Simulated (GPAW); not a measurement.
**CeSb in GPAW: convergence with density grid spacing (A)**

Input of the first run (density grid spacing (A) 0.24); the others differ in this setting and in those tied to it:

The input run.py:

```python
from ase import Atoms
from ase.dft.bandgap import bandgap
from ase.io import write
from ase.units import GPa
from gpaw import GPAW, PW

atoms = Atoms(['Ce', 'Sb'],
              cell=[[0.0, 3.1995, 3.1995],
                    [3.1995, 0.0, 3.1995],
                    [3.1995, 3.1995, 0.0]],
              scaled_positions=[[0.0, 0.0, 0.0],
                                [0.5, 0.5, 0.5]],
              pbc=True)
atoms.set_initial_magnetic_moments([1.0, 0.0])

calc = GPAW(mode=PW(800),
            h=0.24,
            xc='MGGA_X_R2SCAN+MGGA_C_R2SCAN',
            kpts={'size': (6, 6, 6), 'gamma': True},
            occupations={'name': 'fermi-dirac', 'width': 0.05},
            nbands=27,
            convergence={'density': 1e-05, 'energy': 1e-05},
            maxiter=100,
            txt='gpaw.txt')
atoms.calc = calc
energy = atoms.get_potential_energy()
forces = atoms.get_forces()
stress = atoms.get_stress()
calc.write('gs.gpw')
write('result.traj', atoms)
print(f'Energy: {energy:.6f} eV')
print('Forces (eV/A):')
print(forces.round(4))
print('Stress (GPa):', (stress / GPa).round(3))
print('Moments:', calc.get_magnetic_moments().round(3))
print('Fermi level:', round(calc.get_fermi_level(), 4), 'eV')
print(f'Gap: {bandgap(calc)[0]:.4f} eV, direct: {bandgap(calc, direct=True)[0]:.4f} eV')
```

Potentials or basis: GPAW PAW data sets (gpaw-data 1.2.1), pw.

Run with:

```bash
$ OMP_NUM_THREADS=1 python run.py
```

Hardware: 1 thread of Arm Neoverse V1, on a shared host.

```csv
density grid spacing (A),"energy less the tightest run, at zero smearing (meV/atom)",SCF cycles,CPU time (s),peak memory (GiB)
0.24,-0.06,25,170,1.1
0.2,-0.06,24,300,1.1
0.17,-0.06,25,420,1.1
0.15,0.00,24,410,1.1
0.13,0.00,24,810,1.2
0.11,timed out after 330 s,-,-,-
```

Against the tightest run, the energy stays within 1 meV/atom from 0.24 on. The tightest run that finished is the yardstick and may itself not be fully converged.

Caveat, for the tightest run too: one-centre terms of the f shell are cut off; the magnetic or orbital state may not be the lowest; the PAW data sets were made with another functional, which shifts forces and pressure a little; spin-orbit coupling is left out, which moves the levels of the heavy elements; without U or exact exchange the f levels are misplaced, which can close gaps and shift moments and volumes. The state reached can hang on the start; a lower one may exist.
